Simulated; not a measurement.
## EuZnPd with total_charge, scf.algorithm, scf.occupations.width, scf.occupations.method changed

All numbers are calculated (PBE, collinear spin, no spin-orbit coupling; PAW set soft_2, 420 eV, k-mesh 4×8×4), not measured. These are the settings of the reference run.

Cell:

```
CELL_PARAMETERS angstrom
7.28211 0.00000 0.00547
0.00000 4.46790 0.00000
-0.00591 0.00000 7.90902
ATOMIC_POSITIONS crystal
Eu 0.01356 0.50000 0.30444
Eu 0.51356 0.50000 0.19556
Eu 0.98644 0.00000 0.69556
Eu 0.48644 0.00000 0.80444
Zn 0.66886 0.50000 0.57707
Zn 0.16886 0.50000 0.92293
Zn 0.33114 0.00000 0.42293
Zn 0.83114 0.00000 0.07707
Pd 0.29068 0.50000 0.60114
Pd 0.79069 0.50000 0.89886
Pd 0.70932 0.00000 0.39886
Pd 0.20931 0.00000 0.10114
```

The reference run of this cell is solved again as a single point with these keys changed:

| key | reference run | changed run |
| --- | --- | --- |
| total_charge | not typed | -1 |
| scf.algorithm | not typed | direct_min |
| scf.occupations.width | 0.05 | not typed |
| scf.occupations.method | gaussian | tetrahedron |

Task: How far do the results move?

Result: It is refused before the calculation starts. Message: Error: inconsistent input (scf.algorithm, scf.occupations.method): direct minimisation with tetrahedron occupations — the free energy that is minimised is that of smeared or fixed occupations, and a tetrahedron fill has neither; use a smearing scheme or fixed occupations, or the default algorithm without scf.convergence.dm_fallback
